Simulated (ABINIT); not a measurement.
The system is ScS.

```
Sc S
1.0
     0.00000    2.58300    2.58300
     2.58300    0.00000    2.58300
     2.58300    2.58300    0.00000
Sc S
1 1
Cartesian
  2.5830 2.5830 2.5830
  0.0000 0.0000 0.0000
```

Base run:

* Program: ABINIT 10.8.3 (patched build)
* Functional: r2SCAN
* Potentials or basis: JTH PAW PBE v2.0
* Cutoff: 653 eV
* k mesh: 9 × 9 × 9
* Occupations: fermi-dirac, width 0.05 eV
* Spin: no spin polarisation

Its results: band gap on the k mesh none (metal or under the smearing width); pressure 2.9 GPa.

Task: The run is repeated on the same cell with these changes: potentials or basis from JTH PAW PBE v2.0 to PseudoDojo NC SR PBE v0.4.1 standard; cutoff from 653 eV to 1279 eV. What comes out?

Result: Band gap on the k mesh none (metal or under the smearing width); pressure 2.4 GPa.

Caveats: the PAW data sets were made with another functional, which shifts forces and pressure a little (some runs); a meta-GGA on potentials with a model core is unreliable (some runs); the potentials were made for another functional, which shifts forces and pressure (some runs).

Timing: of two timed runs behind this (r2SCAN band structure; inputs of 2 atoms), the shorter took 92 s of wall time and the longer 7.5 min, on 4 MPI ranks of Arm Neoverse V2. Launch command: `mpirun --bind-to none -np 4 abinit run.abi > log 2>&1`. The hosts were shared, so the times are rough.
